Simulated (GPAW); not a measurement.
Input of a GPAW 26.7.0 run:

The input run.py:

```python
import numpy as np
from ase import Atoms
from ase.dft.bandgap import bandgap
from ase.io import write
from gpaw import GPAW, PW
from gpaw.response.df import DielectricFunction

atoms = Atoms(['Cu', 'Cu', 'Cu', 'Cu', 'O', 'O'],
              cell=[[4.26, 0.0, 0.0],
                    [0.0, 4.26, 0.0],
                    [0.0, 0.0, 4.26]],
              scaled_positions=[[0.75, 0.25, 0.75],
                                [0.75, 0.75, 0.25],
                                [0.25, 0.75, 0.75],
                                [0.25, 0.25, 0.25],
                                [0.5, 0.5, 0.5],
                                [0.0, 0.0, 0.0]],
              pbc=True)

calc = GPAW(mode=PW(600),
            xc='LDA',
            kpts={'size': (5, 5, 5), 'gamma': True},
            occupations={'name': 'fermi-dirac', 'width': 0.001},
            setups={'Cu': ':d,5.3'},
            nbands=51,
            convergence={'density': 1e-06},
            maxiter=150,
            txt='gpaw.txt')
atoms.calc = calc
energy = atoms.get_potential_energy()
calc.write('gs.gpw')
write('result.traj', atoms)
print(f'Energy: {energy:.6f} eV')
print('Fermi level:', round(calc.get_fermi_level(), 4), 'eV')
print(f'Gap: {bandgap(calc)[0]:.4f} eV, direct: {bandgap(calc, direct=True)[0]:.4f} eV')

dense = calc.fixed_density(kpts={'size': (7, 7, 7), 'gamma': True},
                           nbands=130, convergence={'bands': 124},
                           update_fermi_level=True, txt='dense.txt')
dense.write('dense.gpw', mode='all')

df = DielectricFunction('dense.gpw', frequencies={'type': 'nonlinear', 'domega0': 0.1, 'omega2': 10},
                        eta=0.3, ecut=50, nbands=124, txt='df.txt')
for i, q_c in enumerate([[0.2857142857, 0.2857142857, 0.2857142857], [0.4285714286, 0.4285714286, 0.4285714286]]):
    eels0, eels = df.get_eels_spectrum(xc='RPA', q_c=q_c, filename=f'eels_{i}.csv')
    q = np.linalg.norm(2 * np.pi * np.array(q_c) @ atoms.cell.reciprocal())
    w = df.get_frequencies()
    print(f'|q| = {q:.4f} 1/A: loss peak at {w[eels[w < 45].argmax()]:.3f} eV (below 45 eV)')
```

Potentials or basis: the program's PAW data sets (release 1.2.1) made for this functional, pw.

Command:

```sh
$ OMP_NUM_THREADS=1 python run.py
```

Problem. What does it give for the band gap on the k mesh?

Solution. 0.82 eV, direct.

Caveat: the highest transitions drop out of the frequency grid; response on these states lacks terms of the Hamiltonian; the Lanczos chain is short for so many electrons, so humps in the spectrum may be artefacts; an odd mesh through Γ misses points on the zone boundary, where band edges often lie.

The gap isn't set beside the measured one, since this odd mesh misses points on the zone boundary.

Run time: the GPAW run behind this (6 atoms in its input) took 8 min of wall time on one thread of Arm Neoverse V1. The host was shared with other jobs.
